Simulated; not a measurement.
**YbSn, one cell by several methods**

```yaml
crystal:
  lattice:
    - [3.50725, 0.00000, 0.00000]
    - [0.00000, 3.50725, 0.00000]
    - [0.00000, 0.00000, 4.40000]
  atoms:
    - { symbol: Yb, position: [0.50000, 0.50000, 0.50000] }
    - { symbol: Sn, position: [0.00000, 0.00000, 0.00000] }
```

Atoms are numbered in the order listed.

The cell is COD entry 1541076, as deposited and not checked against the literature; nothing was relaxed.

Semilocal functionals without a Hubbard term describe localised f shells poorly; where the shell is localised, the real material differs.

Spin–orbit coupling is left out, though it moves levels of the heavy atoms by tenths of an eV or more.

Methods: DFT, PBE, PAW with the program's default frozen-core files, scalar-relativistic; DFT, PBE, all-electron LAPW, scalar-relativistic.

For PAW: a Γ-centred 12×12×9 k mesh, Fermi–Dirac smearing of 0.08 eV, cutoff 420 eV, no spin polarisation. LAPW targets a basis error of 1 meV/atom. The runs share mesh, smearing and spin set-up. Plane-wave (PAW) pressures include the program's estimate of the Pulay term.

Stress and pressure are positive in compression.

Levels count from the Fermi level.

PAW results:

```tsv
quantity	PAW
pressure (GPa)	0.13
stress xx (GPa)	-0.15
stress zz (GPa)	0.69
highest filled level at Γ (eV)	-0.475
lowest empty level at Γ (eV)	0.043
highest filled level at X (eV)	-0.418
lowest empty level at X (eV)	1.194
```

**Question.** What does all-electron LAPW give for the same quantities?

**Answer.** 
```tsv
quantity	LAPW
pressure (GPa)	0.13
stress xx (GPa)	-0.15
stress zz (GPa)	0.70
highest filled level at Γ (eV)	-0.475
lowest empty level at Γ (eV)	0.042
highest filled level at X (eV)	-0.419
lowest empty level at X (eV)	1.195
```

Run times: of two timed runs behind this (inputs of 2 atoms), the shorter took 11 s of wall time and the longer 27 s, on one thread (processor not recorded). The program was a development build.
